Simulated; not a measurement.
## HBr: what symmetry allows forces and stress to be

```
CELL_PARAMETERS angstrom
0.00000 2.88000 2.88000
2.88000 0.00000 2.88000
2.88000 2.88000 0.00000
ATOMIC_POSITIONS crystal
H 0.99373 0.00912 0.00625
Br 0.50000 0.50000 0.50000
```

All numbers below come from DFT PBE, scalar-relativistic, plane waves, PAW.

Settings: cutoff 420 eV, Γ-centred mesh 12×12×12 on the computed 2-atom cell, Gaussian smearing of 0.10 eV; no spin polarisation.

This distorted cell has space group Cm, with 2 operations.

Task: Without a calculation: in which directions can each atom feel a force?

Result: A force must be left unchanged by every operation that keeps its atom in place, so it lies in the space that those operations leave fixed. Atoms that the group maps onto each other feel forces of one size.
| atom | site symmetry | operations at the site | equivalent to atom | allowed force (Cartesian) |
| --- | --- | --- | --- | --- |
| H1 | m | 2 | 1 | in the plane normal to (0.00, 1.00, 0.00) |
| Br2 | m | 2 | 2 | in the plane normal to (0.00, 1.00, 0.00) |

That leaves 4 independent force components of 6, tied by 2 conditions that the forces sum to zero, so 2 remain. A relaxation in this cell that keeps the symmetry moves the atoms in these directions alone.

Task: And the stress tensor?

Result: It must be invariant under the point group, which leaves 4 independent components: yz, xy vanish.

Task: Do the computed values obey this?

Result: Yes. Forces (eV/Å):
```
H1   0.145  0.000  0.027
Br2 -0.145  0.000 -0.027
```

Stress (GPa, compression positive, xx yy zz yz xz xy): -7.10 -7.01 -7.01 0.00 0.01 0.00. The program imposes the same operations on density, forces and stress, so this confirms the analysis and is no independent test of the calculation.

The PBE single point behind this (2 atoms in its input) took 27 s of wall time on one thread (processor not recorded). Launch command: `dft run input.yaml --threads 1 --pin off --max-ram 1331MiB --backend cpu --events-out ev --progress --plain --runs-dir out`. The program was a development build.
